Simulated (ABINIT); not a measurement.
Crystal: CsI.

```
Cs I
1.0
     4.56670    0.00000    0.00000
     0.00000    4.56670    0.00000
     0.00000    0.00000    4.56670
Cs I
1 1
Cartesian
  0.0000 0.0000 0.0000
  2.2833 2.2833 2.2833
```

Base run:

* Program: ABINIT 10.8.3 (patched build)
* Functional: PBEsol
* Potentials or basis: JTH PAW PBE v2.0
* Cutoff: 544 eV
* k mesh: 6 × 6 × 6
* Occupations: fermi-dirac, width 0.05 eV
* Spin: no spin polarisation

Its results: band gap on the k mesh 3.70 eV, indirect (least direct gap 3.79 eV); pressure -0.5 GPa.

Question: The run is repeated on the same cell with these changes: functional from PBEsol to rPW86PBE. What comes out?

Answer: Band gap on the k mesh 3.75 eV, indirect (least direct gap 3.84 eV); pressure 1.0 GPa.

Caveats: the PAW data sets were made with another functional, which shifts forces and pressure a little; spin-orbit coupling is left out, which moves the levels of the heavy elements.

Wall time of the runs with 2 atoms in the input: PBEsol band structure, 24 s; rPW86PBE band structure, 25 s. They ran on one thread of Intel Xeon 6975P-C (Granite Rapids). Launch command: `abinit run.abi > log 2>&1`. Each time covers all that its run computed. The hosts were shared, so the times are rough.
